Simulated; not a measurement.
Runs of the program on GaAs. It takes space group P6_3mc (No. 186, hexagonal). The conventional cell has a = 3.994 Å, b = 3.994 Å, c = 6.586 Å, α = 90.00°, β = 90.00°, γ = 120.00°. Around As (site symmetry 3m) lie 4 Ga at 2.45 to 2.46 Å. Around Ga (site symmetry 3m) lie 4 As at 2.45 to 2.46 Å. Measurements of this composition are mostly on another form, of space group No. 216.

```csv
task,level,cell,cutoff (eV),smearing,points for each segment of the path,gap on the mesh (eV),pressure (GPa),relaxed volume (Å³/atom),largest force (eV/Å)
relaxation of cell and atoms,BLYP,relaxed,420,fermi-dirac 0.05 eV,-,-,0.0,25.16,0.01
band structure,LDA,as given,420,fermi-dirac 0.05 eV,14,(b),-2.4,-,-
single point,PBE,as given,420,gaussian 0.029 eV,-,0.47,2.7,-,0.01
relaxation of cell and atoms,BLYP+D3(BJ),relaxed,420,fermi-dirac 0.05 eV,-,-,0.0,22.93,-
band structure,r2SCAN,as given,500,fermi-dirac 0.05 eV,14,0.97,0.0,-,0.01
relaxation of cell and atoms,LDA,relaxed,420,fermi-dirac 0.05 eV,-,(a),0.0,21.96,-
relaxation of cell and atoms,BLYP+D4,relaxed,420,fermi-dirac 0.05 eV,-,0.25,0.0,22.87,-
single point,PBE,as given,420,gaussian 0.012 eV,-,0.47,2.7,-,0.01
```

Alike in all rows: potentials or basis built-in PAW; no spin polarisation; k mesh 8 × 8 × 4.

**Question.** Fill in the values left out.

**Answer.** (a) 0.50; (b) 0.24.

Caveats: the PAW data sets come from PBE, with cores solved anew for the run's functional, which leaves a small shift of forces and pressure (some runs); the plane-wave basis is chosen anew once the cell has moved, so the energies of steps on either side of that aren't comparable (some runs).

A k mesh can miss the band edges, and the runs leave out spin-orbit coupling on As, Ga.

Wall time of the runs with 4 atoms in the input: PBE single point (2 runs), 6.6 to 7 s each; LDA band structure, 16 s; LDA cell relaxation, 20 s; BLYP+D3(BJ) cell relaxation, 24 s; BLYP+D4 cell relaxation, 28 s; BLYP cell relaxation, 34 s; r2SCAN band structure, 40 s. They ran on 2 threads of Intel Xeon at 2.5 GHz (Skylake/Cascade Lake). Each time covers all that its run computed. The hosts were shared, so the times are rough. The program was a development build.
